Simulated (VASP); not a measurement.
# HBr (Fmmm) in VASP: notebook

Runs on HBr. Level: r2SCAN. Tasks: single point.

Everything below comes from runs of VASP 6.6.1. Logs are shortened: lines on timing, memory, paths and dates and some standing lists are left out, and cuts for length are marked.

## Step 1: The crystal as given

The structure is orthorhombic, space group Fmmm (No. 69). The conventional cell has a = 5.555 Å, b = 5.640 Å, c = 6.063 Å, α = 90.00°, β = 90.00°, γ = 90.00°. Around Br (site symmetry mmm) lie 6 H at 2.78 to 3.03 Å. H (site symmetry mmm) has 6 Br at 2.78 to 3.03 Å as nearest neighbours.

## Step 2: Single point, r2SCAN

File INCAR:

```
  PREC = Accurate
  ENCUT = 800
  EDIFF = 1E-6
  ISMEAR = 0
  SIGMA = 0.05
  LREAL = Auto
  LASPH = T
  NELM = 100
  ALGO = Normal
  ISIF = 2
  LWAVE = F
  LCHARG = F
  METAGGA = R2SCAN
  LMIXTAU = T
  NBANDS = 11
  ADDGRID = F
```

File KPOINTS:

```
regular mesh
0
Gamma
  4 4 4
```

File POSCAR:

```
HBr
1.0
    0.0000000000      2.8200000000      3.0315000000
    2.7775000000      0.0000000000      3.0315000000
    2.7775000000      2.8200000000      0.0000000000
Br H
1 1
Direct
    0.5000000000      0.5000000000      0.5000000000
    0.0000000000      0.0000000000      0.0000000000
```

Potentials or basis: VASP PAW PBE potentials, release 64 (Br, H_h).

Launch:

```sh
> cat potpaw_PBE.64/Br/POTCAR potpaw_PBE.64/H_h/POTCAR > POTCAR
> mpirun -np 1 vasp_std > vasp.out
```

OUTCAR:

```text
PREC = Accurate
   ENCUT = 800
   EDIFF = 1E-6
   ISMEAR = 0
   LREAL = Auto
   LASPH = T
   NELM = 100
   ISIF = 2
   METAGGA = R2SCAN

 Found     18 irreducible k-points:

 Following reciprocal coordinates:
            Coordinates               Weight
  0.000000  0.000000  0.000000      1.000000
  0.250000  0.000000  0.000000      8.000000
  0.500000  0.000000  0.000000      4.000000
  0.250000  0.250000  0.000000      2.000000
  0.500000  0.250000  0.000000      8.000000
 -0.250000  0.250000  0.000000      4.000000
   k-points           NKPTS =     18   k-points in BZ     NKDIM =     18   number of bands    NBANDS=     11
   number of dos      NEDOS =    301   number of ions     NIONS =      2
   total plane-waves  NPLWV =  64000
   dimension x,y,z NGX =    40 NGY =   40 NGZ =   40
   dimension x,y,z NGXF=    80 NGYF=   80 NGZF=   80
   ions per type =               1   1
   NGX,Y,Z   is equivalent  to a cutoff of  16.06, 16.17, 16.80 a.u.
   NGXF,Y,Z  is equivalent  to a cutoff of  32.12, 32.35, 33.60 a.u.
 SYSTEM =  unknown system
   PREC   = accura    normal or accurate (medium, high low for compatibility)
   ISTART =      0    job   : 0-new  1-cont  2-samecut
   ICHARG =      2    charge: 1-file 2-atom 10-const
   ISPIN  =      1    spin polarized calculation?
   LNONCOLLINEAR =      F non collinear calculations
   LSORBIT =      F    spin-orbit coupling
   LASPH  =      T    aspherical Exc in radial PAW
   ENCUT  =  800.0 eV  58.80 Ry    7.67 a.u.   9.55  9.48  9.13*2*pi/ulx,y,z
   NELM   =    100;   NELMIN=  2; NELMDL= -5     # of ELM steps
   EDIFF  = 0.1E-05   stopping-criterion for ELM
   LREAL  =      T    real-space projection
   EDIFFG = 0.1E-04   stopping-criterion for IOM
   NSW    =      0    number of steps for IOM
   IBRION =     -1    ionic relax: 0-MD 1-quasi-New 2-CG
   NFREE  =      0    steps in history (QN), initial steepest desc. (CG)
   ISIF   =      2    stress and relaxation
   ISYM   =      2    0-nonsym 1-usesym 2-fastsym
   POTIM  = 0.5000    time-step for ionic-motion
   TEBEG  =    0.0;   TEEND  =   0.0 temperature during run
   PSTRESS=    0.0 pullay stress
   NELECT =       8.0000    total number of electrons
   NUPDOWN=      -1.0000    fix difference up-down
   EMIN   =  10.00;   EMAX   =-10.00  energy-range for DOS
   EFERMI =   0.00;   METHOD = LEGACY
   ISMEAR =     0;   SIGMA  =   0.05  broadening in eV -4-tet -1-fermi 0-gaus
   EFERMI_NEDOS =   21; number of points for ismear=-14 and -15
   IALGO  =     38    algorithm
   IMIX   =      4    mixing-type and parameters
     AMIX     =   0.40;   BMIX     =  1.00
     AMIX_MAG =   1.60;   BMIX_MAG =  1.00
  volume/ion in A,a.u.               =      23.74       160.23
  Fermi-wavevector in a.u.,A,eV,Ry     =   0.904152  1.708599 11.122628  0.817490
  Thomas-Fermi vector in A             =   2.027564
   LORBIT       =      0    0 simple, 1 ext, 2 COOP (PROOUT), +10 PAW based schemes
   METAGGA = R2SCAN    functional components
   LHFCALC =     F    Hartree Fock is set to
   AEXX    =    0.0000 exact exchange contribution
   IVDW    =     0    specifies the selected vdW correction
   LEPSILON=     F    determine dielectric tensor
   LRPA    =     F    only Hartree local field effects (RPA)
 non-spin polarized calculation
 Gauss-broadening in eV      SIGMA  =   0.05
  energy-cutoff  :      800.00
  volume of cell :       47.49
 maximum number of plane-waves:      2452
 NGX is ok and might be reduce to    40
   NGX = 19   NGY = 19   NGZ = 19

 number of electron       8.0000000 magnetization

 Free energy of the ion-electron system (eV)
  ---------------------------------------------------
  ext. energy  EPLUGINS =         0.00000000
  ---------------------------------------------------
  free energy    TOTEN  =       -14.15395721 eV

  energy without entropy =      -14.15031877  energy(sigma->0) =      -14.15213799

 E-fermi :  -2.4201     XC(G=0):  -7.9529

 val. band max:       -2.4523854779   @ k =   0.2500   0.0000   0.0000
 cond. band min:      -2.4191702871   @ k =   0.0000   0.0000   0.0000
 fundamental gap:      0.0332151908
 Fermi energy:        -2.4200899283

 k-point     1 :       0.0000    0.0000    0.0000
  band No.  band energies     occupation
      1     -16.1617      2.00000
      2      -2.6108      2.00000
      3      -2.4192      0.97925
      4      -2.3857      0.33052
      5      -2.3050      0.00113
      6       8.3870      0.00000
      7       9.4537      0.00000
      8       9.9602      0.00000
      9      10.0537      0.00000
     10      12.0584      0.00000
     11      12.6313      0.00000

 k-point     2 :       0.2500    0.0000    0.0000
  band No.  band energies     occupation
      1     -15.9909      2.00000
      2      -4.6040      2.00000
      3      -2.4960      1.96830
      4      -2.4524      1.63900
      5      -0.7152      0.00000
      6       6.7327      0.00000
      7       9.0549      0.00000
      8       9.7200      0.00000
      9       9.9044      0.00000
     10      11.7281      0.00000
     11      11.7467      0.00000

 k-point     3 :       0.5000    0.0000    0.0000
  band No.  band energies     occupation
      1     -15.8070      2.00000
      2      -5.5718      2.00000
      3      -2.6568      2.00000
      4      -2.4992      1.97469
      5      -0.0699      0.00000
      6       5.4092      0.00000
      7       8.1808      0.00000
      8       8.7479      0.00000
      9      11.9106      0.00000
     10      14.1591      0.00000
     11      14.7590      0.00000

 k-point     4 :       0.2500    0.2500    0.0000
  band No.  band energies     occupation
      1     -15.9758      2.00000
      2      -4.0455      2.00000
      3      -2.7283      2.00000
      4      -2.6764      2.00000
      5      -1.5946      0.00000
      6       7.7450      0.00000
      7       7.7895      0.00000
      8      11.0683      0.00000
      9      11.1412      0.00000
     10      11.4995      0.00000
     11      13.5870      0.00000

 k-point     5 :       0.5000    0.2500    0.0000
  band No.  band energies     occupation
      1     -15.7953      2.00000
      2      -4.8519      2.00000
      3      -3.3961      2.00000
      4      -2.7481      2.00000
      5      -0.9801      0.00000
      6       7.1144      0.00000
      7       8.4525      0.00000
      8      10.1945      0.00000
      9      11.0417      0.00000
     10      13.8545      0.00000
     11      14.6898      0.00000

 k-point     6 :      -0.2500    0.2500    0.0000
  band No.  band energies     occupation
      1     -15.8113      2.00000
      2      -5.2335      2.00000
      3      -3.1929      2.00000
      4      -2.5045      1.98298
      5      -0.2721      0.00000
      6       6.7787      0.00000
      7       7.8959      0.00000
      8       9.2687      0.00000
      9      11.5650      0.00000
     10      12.1312      0.00000
     11      15.1055      0.00000

 [... further k-points ...]

------------------------ aborting loop because EDIFF is reached ----------------------------------------

  FORCE on cell =-STRESS in cart. coord.  units (eV):
  Direction    XX          YY          ZZ          XY          YZ          ZX
  --------------------------------------------------------------------------------------
  -------------------------------------------------------------------------------------
  Total       -3.0837046     -2.6425486     -1.4053073      0.0000000      0.0000000      0.0000000
  in kB     -104.0381472    -89.1544076    -47.4123117      0.0000000      0.0000000      0.0000000
  external PRESSURE =     -80.2016222 kB  Pullay stress =       0.0000000 kB

 VOLUME and BASIS-vectors are now :
 -----------------------------------------------------------------------------
  energy-cutoff  :      800.00
  volume of cell :       47.49
      direct lattice vectors                 reciprocal lattice vectors
     0.000000000  2.820000000  3.031500000    -0.180018002  0.177304965  0.164934851
     2.777500000  0.000000000  3.031500000     0.180018002 -0.177304965  0.164934851
     2.777500000  2.820000000  0.000000000     0.180018002  0.177304965 -0.164934851

 POSITION                                       TOTAL-FORCE (eV/Angst)
 -----------------------------------------------------------------------------------
      2.77750      2.82000      3.03150         0.000000      0.000000      0.000000
      0.00000      0.00000      0.00000         0.000000     -0.000000      0.000000
 -----------------------------------------------------------------------------------
    total drift:                               -0.000000     -0.000000      0.000000

  FREE ENERGIE OF THE ION-ELECTRON SYSTEM (eV)
  ---------------------------------------------------
  free  energy   TOTEN  =       -14.1539572056 eV

  energy  without entropy=      -14.1503187730  energy(sigma->0) =      -14.15213799
```

stdout:

```text
POSCAR found type information on POSCAR BrH
 POSCAR found :  2 types and       2 ions
 scaLAPACK will be used
 -----------------------------------------------------------------------------
|                                                                             |
|                                                                             |
|     You have a (more or less) 'small supercell' and for smaller cells       |
|     it is recommended to use the reciprocal-space projection scheme!        |
|     The real-space optimization is not efficient for small cells and it     |
|     is also less accurate ...                                               |
|     Therefore, set LREAL=.FALSE. in the INCAR file.                         |
|                                                                             |
 -----------------------------------------------------------------------------

 -----------------------------------------------------------------------------
|                                                                             |
|                                                                             |
|     You enforced a specific xc type in the INCAR file but a different       |
|     I HOPE YOU KNOW WHAT YOU ARE DOING!                                     |
|                                                                             |
 -----------------------------------------------------------------------------

 LDA part: xc-table for (None), standard interpolation
 POSCAR, INCAR and KPOINTS ok, starting setup
 FFT: planning ... GRIDC
 FFT: planning ... GRID_SOFT
 FFT: planning ... GRID
 WAVECAR not read
 entering main loop
```

Wall time 55 s (1 thread of Intel Xeon Platinum 8488C (Sapphire Rapids), shared host); peak memory 0.25 GiB.

These settings aren't checked as converged: the numbers below hold their error.

What came out:

```yaml
Free_energy: -14.1540 eV
Band_gap_on_the_k_mesh: none (metal or under the smearing width)
```

Caveat: the k mesh is coarse (spacing up to 0.47 Å⁻¹), so the values aren't converged; the cutoff is under 1.25 times the usual one of these potentials, so pressure, stress and relaxed cells hold a basis-set (Pulay) error; the PAW data sets were made with another functional, which shifts forces and pressure a little.

## Step 3: Single point, r2SCAN

INCAR is that of step 2.

KPOINTS is that of step 2.

File POSCAR:

```
HBr
1.0
    0.0000000000      2.8200000000      3.0315000000
    2.7775000000      0.0000000000      3.0315000000
    2.7775000000      2.8200000000      0.0000000000
Br H
1 1
Direct
    0.5164780000      0.4925340000      0.5064700000
   -0.0340740000      0.0158880000      0.0072990000
```

Potentials or basis: VASP PAW PBE potentials, release 64 (Br, H_h).

Launch:

```sh
> cat potpaw_PBE.64/Br/POTCAR potpaw_PBE.64/H_h/POTCAR > POTCAR
> mpirun -np 1 vasp_std > vasp.out
```

Run time: 1.8 min. Hardware: 1 thread of Intel Xeon Platinum 8488C (Sapphire Rapids), shared host; peak memory 0.25 GiB.

The run converged, but some of its settings lie outside the range that counts as converged, so its numbers aren't taken as properties of the crystal.

Results:

* Free energy: -14.2093 eV
* Largest force: 0.656 eV/Å
* Band gap on the k mesh: none (metal or under the smearing width)

Caveat: the k mesh is coarse (spacing up to 0.47 Å⁻¹), so the values aren't converged; the cutoff is under 1.25 times the usual one of these potentials, so pressure, stress and relaxed cells hold a basis-set (Pulay) error; the PAW data sets were made with another functional, which shifts forces and pressure a little.
